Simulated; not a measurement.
**CoSn2: a faulty run and its cure**

Someone meant to compute CoSn2 with PBEsol, plane waves and PAW and wrote this input.

```yaml
crystal:
  lattice:
    - [-3.1825, 3.1825, 2.7285]
    - [3.1825, -3.1825, 2.7285]
    - [3.1825, 3.1825, -2.7285]
  atoms:
    - { symbol: Co, position: [0.0, 0.0, 1.3642] }
    - { symbol: Co, position: [0.0, 0.0, 4.0928] }
    - { symbol: Sn, position: [1.0057, 4.1882, 0.0] }
    - { symbol: Sn, position: [2.1768, 1.0057, 0.0] }
    - { symbol: Sn, position: [2.1768, -1.0057, 2.7285] }
    - { symbol: Sn, position: [1.0057, 2.1768, 2.7285] }
basis:
  ecutwfc: 420
kpoints:
  mp_grid: { grid: [6, 6, 6] }
hamiltonian:
  xc: pbesol
scf:
  occupations: { method: gaussian, width: 0.1 }
  max_iter: 73
output:
  forces: true
  stress: true
  eigenvalues: true
```

Command:

```bash
dft run input.yaml --threads 1 --pin off --max-ram 2560MiB --backend cpu --events-out ev --progress --plain --runs-dir out
```

Output, shortened (HF is the Harris–Foulkes energy, dr2 the density residual in eV):

```text
Pseudopotential: Co, paw, valence charge 17, recommended cutoff 420 eV (normal)
Pseudopotential: Sn, paw, valence charge 14, recommended cutoff 420 eV (normal)
Crystal: 6 atoms, lattice volume = 110.540 Å³
Basis set: ecut = 420 eV, 2169 PW (Γ), exchange–correlation on 72×72×72 points (8 copies of the dense FFT grid, shifted against one another)
Bands: 54, of which v1, the nominal top of the filled ones, is band 45 counted from 1 (44 counted from 0)
Symmetry: 1 space group operations
Space group: P1 (ITA 1), of the structure as read, at distance tolerance 4.8e-5 Å
k-points: 112 of 216 (time reversal used)
PAW frozen core: Co, regenerated for the run's functional, and the local potential with it (the file was generated under x = pbe(κ = 0.804, μ = 0.2195), c = pbe(β = 0.0667))
PAW frozen core: Sn, regenerated for the run's functional, and the local potential with it (the file was generated under x = pbe(κ = 0.804, μ = 0.2195), c = pbe(β = 0.0667))
Initial density: superposition of atomic densities, corrected by the library's trained network
SCF iter   1: HF=-40372.772211 eV  Δρ=3.18e0  dr2=1.47e4
SCF iter   2: HF=-34957.163757 eV  Δρ=1.43e0  dr2=2.28e3
SCF iter   3: HF=-33911.713027 eV  Δρ=1.14e0  dr2=1.08e3
SCF iter   4: HF=-33811.513806 eV  Δρ=7.86e-1  dr2=5.77e2
   ...
SCF iter  15: HF=-33632.720931 eV  Δρ=2.83e-5  dr2=8.52e-7
SCF iter  16: HF=-33632.720931 eV  Δρ=1.52e-5  dr2=2.92e-7
SCF iter  17: F=-33632.720931 eV  HF=-33632.720931 eV  Δρ=6.29e-6  dr2=4.44e-8
SCF 1 converged in 17 iterations: F = -33632.720931 eV  dr2 = 4.44e-8
SCF converged after 17 iterations
Free energy (F): -33632.720931 eV
E sigma→0 (E₀):  -33632.714286 eV
Entropy (-TS):   -0.013291 eV (-2.215 meV/atom)
Fermi energy:    14.490037 eV
--- Forces (eV/Å), atoms counted from 1 ---
  atom   1  Co    12.36292927    13.24962499   -20.34123518
  atom   2  Co   246.76184313   126.76764889  -528.55522968
  atom   3  Sn   288.89379880  -209.22461681   129.44860499
  atom   4  Sn  -298.53877856   301.47538830   213.83468252
  atom   5  Sn  -206.69078081   -33.16272865    99.82909625
  atom   6  Sn   -42.78854350  -199.10491414   105.78472197
--- Stress (GPa, compression-positive) ---
     1146.373687     -91.569555    -617.567855
      -91.569559     994.714129    -497.368869
     -617.567843    -497.368853     873.991650
  P = ⅓ Tr σ = 1005.0265 GPa (10050.265 kbar)
```

Question: The run converged, but its numbers aren't those of the intended crystal and state. Why?

Answer: The fault is Cartesian positions typed as fractional ones. The positions, taken modulo the cell, no longer form the crystal. The cure is fractional positions.

The change to the input (which also takes the mesh and iteration limit of the reference run):

```diff
 crystal:
   atoms:
-    - { symbol: Co, position: [0.0, 0.0, 1.3642] }
-    - { symbol: Co, position: [0.0, 0.0, 4.0928] }
-    - { symbol: Sn, position: [1.0057, 4.1882, 0.0] }
-    - { symbol: Sn, position: [2.1768, 1.0057, 0.0] }
-    - { symbol: Sn, position: [2.1768, -1.0057, 2.7285] }
-    - { symbol: Sn, position: [1.0057, 2.1768, 2.7285] }
+    - { symbol: Co, position: [0.25, 0.25, 0.0] }
+    - { symbol: Co, position: [0.75, 0.75, 0.0] }
+    - { symbol: Sn, position: [0.658, 0.158, 0.816] }
+    - { symbol: Sn, position: [0.158, 0.342, 0.5] }
+    - { symbol: Sn, position: [0.342, 0.842, 0.184] }
+    - { symbol: Sn, position: [0.842, 0.658, 0.5] }
 kpoints:
-  mp_grid: { grid: [6, 6, 6] }
+  mp_grid: { grid: [8, 8, 8] }
 scf:
-  max_iter: 73
```

The mended run converges, with a pressure of -4.09 GPa, a largest force of 0.873 eV/Å, no gap. The faulty run's energy lay 58.82 eV per atom higher.

The mended run took 19 s on 1 thread of Intel(R) Xeon(R) Platinum 8488C (Sapphire Rapids), on a shared host, peak memory 0.57 GiB.